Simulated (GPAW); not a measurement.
TiO:

```
Ti O
1.0
     3.03100    0.00000    0.00000
    -1.51550    2.62492    0.00000
     0.00000    0.00000    3.23770
Ti O
1 1
Direct
  0.66667 0.33333 0.00000
  0.00000 0.00000 0.50000
```

```yaml
Program: GPAW 26.7.0
Task: relaxation of cell and atoms
Functional: BLYP
Potentials_or_basis: PAW data sets generated in the run's folder for this functional
Cutoff: 800 eV
Basis: pw
k_mesh: 10 × 10 × 8
Occupations: fermi-dirac, width 0.05 eV
Spin: no spin polarisation
```

At the start: pressure -30.8 GPa; volume 12.88 Å³/atom.

Q: Where does the relaxation end?

A: Over 24 steps the energy falls by 358.2 meV/atom and the volume is 10.13 Å³/atom (-21.3 %); space group P-6m2 (No. 187, to 0.05 Å).

The path:
| step | energy change (eV) | largest force (eV/Å) | pressure (GPa) | volume (Å³) |
| --- | --- | --- | --- | --- |
| 1 | 0.0000 | 0.0000 | -30.80 | 25.76 |
| 2 | -0.1873 | 0.0000 | -28.34 | 24.82 |
| 3 | -0.4739 | 0.0000 | -21.76 | 23.14 |
| 4 | -0.6907 | 0.0000 | -7.97 | 21.07 |
| 5 | -0.6553 | 0.0000 | 15.70 | 19.05 |
| 6 | -0.6619 | 0.0000 | 14.71 | 19.12 |
| 7 | -0.6736 | 0.0000 | 12.82 | 19.25 |
| 8 | -0.6878 | 0.0000 | 10.22 | 19.43 |
| 9 | -0.7013 | 0.0000 | 7.14 | 19.67 |
| 10 | -0.7114 | 0.0000 | 3.82 | 19.94 |
| 11 | -0.7162 | 0.0000 | 0.50 | 20.23 |
| 12 | -0.7150 | 0.0000 | -2.62 | 20.53 |
| 13 | -0.7151 | 0.0000 | -2.59 | 20.53 |
| 14 | -0.7152 | 0.0000 | -2.53 | 20.52 |
| 15 | -0.7153 | 0.0000 | -2.43 | 20.51 |
| 16 | -0.7154 | 0.0000 | -2.30 | 20.50 |
| 17 | -0.7156 | 0.0000 | -2.15 | 20.48 |
| 18 | -0.7158 | 0.0000 | -1.96 | 20.46 |
| 19 | -0.7160 | 0.0000 | -1.75 | 20.44 |
| 20 | -0.7161 | 0.0000 | -1.49 | 20.42 |
| 21 | -0.7163 | 0.0000 | -1.18 | 20.39 |
| 22 | -0.7165 | 0.0000 | -0.80 | 20.35 |
| 23 | -0.7165 | 0.0000 | -0.36 | 20.31 |
| 24 | -0.7164 | 0.0000 | 0.14 | 20.27 |

Final structure:
```cif
data_structure
_symmetry_space_group_name_H-M 'P 1'
_symmetry_Int_Tables_number 1
_cell_length_a 2.8589
_cell_length_b 2.8589
_cell_length_c 2.8631
_cell_angle_alpha 90.000
_cell_angle_beta 90.000
_cell_angle_gamma 120.000
_cell_volume 20.27
loop_
_atom_site_label
_atom_site_type_symbol
_atom_site_fract_x
_atom_site_fract_y
_atom_site_fract_z
_atom_site_occupancy
Ti1 Ti 0.66667 0.33333 0.00000 1
O1 O 0.00000 0.00000 0.50000 1
```

Caveat: the real-space grid changes only in steps as the cell moves; the volume moved by over 15 % at a fixed basis, so the end points are rough; the volume moved by -21 % from the deposited cell, more than functionals usually miss.

Cost: the BLYP cell relaxation behind this (2 atoms in its input) needed 5.2 min of wall time on one thread of Arm Neoverse V2. The host was shared with other jobs.
